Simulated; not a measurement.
# Ag: the change of pressure with volume scale

Periodic Kohn-Sham DFT of a crystal at fixed atoms, scaled to volume_scale times the given cell; pressure positive in compression, energy less spherical unpolarised free atoms, largest_vzz the field gradient of largest size among the nuclei. The results are calculated, by an electronic-structure code.

The cell before it is scaled or strained (space group P6_3/mmc, No. 194):
```
CELL_PARAMETERS angstrom
2.93000 0.00000 0.00000
-1.46500 2.53750 0.00000
0.00000 0.00000 4.79000
ATOMIC_POSITIONS crystal
Ag 0.33333 0.66667 0.25000
Ag 0.66667 0.33333 0.75000
```

Settings of every row: method frozen-core PAW; functional PBE; relativity scalar; k mesh 13x13x7; filling fermi-dirac; smearing width 0.03 eV; wave cutoff 420 eV; paw set soft_2.

Atom start moment: 0 on all atoms.

Limits: field gradient without spin-orbit coupling on heavy atoms; no gap: field gradients move with the k mesh.

| row | volume scale | V (Å³/atom) | pressure (GPa) | largest V_zz (1e21 V/m^2) |
| --- | --- | --- | --- | --- |
| 1 | 0.95 | 16.916 | 5.714 | -0.694 |
| 2 | 0.975 | 17.361 | ? | ? |
| 3 | 1 | 17.806 | 0.234 | -0.565 |
| 4 | 1.025 | 18.252 | -1.902 | -0.558 |
| 5 | 1.05 | 18.697 | -3.703 | -0.562 |

Question: what pressure should row 2 give?

Worked fit of pressure. Take u = (V_r/V)^(2/3) − 1 with V_r = 18.029 Å³ an atom, which is twice the finite (Eulerian) strain; such expansions in the strain, on which the Birch-Murnaghan equation of state is built, carry the rest volume and the bulk modulus. The shown rows have u = 0.0434, 0.00833, -0.00816, -0.02396. Least squares give pressure = −0.8802 + 129.903 × u + 507.49 × u² GPa; a straight line predicts inner rows, each left out in turn, worse (root mean square 0.35 against 0.0089 GPa). The rows lie off it by 0.001, -0.003, 0.004, -0.002. The pressure vanishes at u = 0.0066, or V = 17.85 Å³ an atom, and there the bulk modulus at fixed shape and fractions is B = −V dP/dV = (2/3)(1 + u) dP/du = 91.7 GPa. Letting shape and atoms relax would as a rule lower it, by much in layered, chain or molecular crystals. The withheld row has u = 0.02549, so the fit gives −0.8802 + 129.903 × (0.02549) + 507.49 × (0.02549)² = 2.761 GPa.

The calculation gave 2.756 GPa. The fit lies 0.005 GPa (0.053 % of the column's range) above it; its largest miss of a shown row is 0.004 GPa.

The other values of row 2: largest V_zz -0.601 1e21 V/m^2.

Cost: 5 timed runs behind this (inputs of 2 atoms) took 3.8 to 12 s of wall time each (median 4 s), on one thread (processor not recorded). The program was a development build.
